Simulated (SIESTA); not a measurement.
Crystal: Cu.

```
Cu
1.0
     0.00000    1.80750    1.80750
     1.80750    0.00000    1.80750
     1.80750    1.80750    0.00000
Cu
1
Direct
  0.00000 0.00000 0.00000
```

Base run:

```yaml
Program: SIESTA 5.4.2
Functional: PBE
Potentials_or_basis: PseudoDojo 0.4 standard (PBE files)
Basis: DZ (energy shift 0.003 Ry; two zetas on semicore shells)
Grid_cutoff: 800 Ry
Energy_shift: 0.003 Ry
k_mesh: 13 × 13 × 13
Occupations: fermi-dirac, width 0.05 eV
Spin: no spin polarisation
```

Its results: band gap on the k mesh none (metal or under the smearing width); pressure -1.7 GPa.

Task: The run is repeated on the same cell with these changes: basis from DZ (energy shift 0.003 Ry; two zetas on semicore shells) to SZ (energy shift 0.003 Ry). What comes out?

Result: Band gap on the k mesh none (metal or under the smearing width); pressure 40.1 GPa.

Caveats: the basis has no polarisation orbitals; short orbitals over semicore shells can move pressures by several GPa; the basis of atomic orbitals isn't converged, which shifts pressures, moduli and gaps; the pressure on the cell as given is tens of GPa (some runs).

Run times: of two timed runs behind this (PBE band structure), the shorter needed 7.7 s of wall time and the longer 8.7 s, on one thread of AMD EPYC 7R43 (Zen 3) or AMD EPYC 9R45 (Zen 5). The hosts were shared with other jobs.
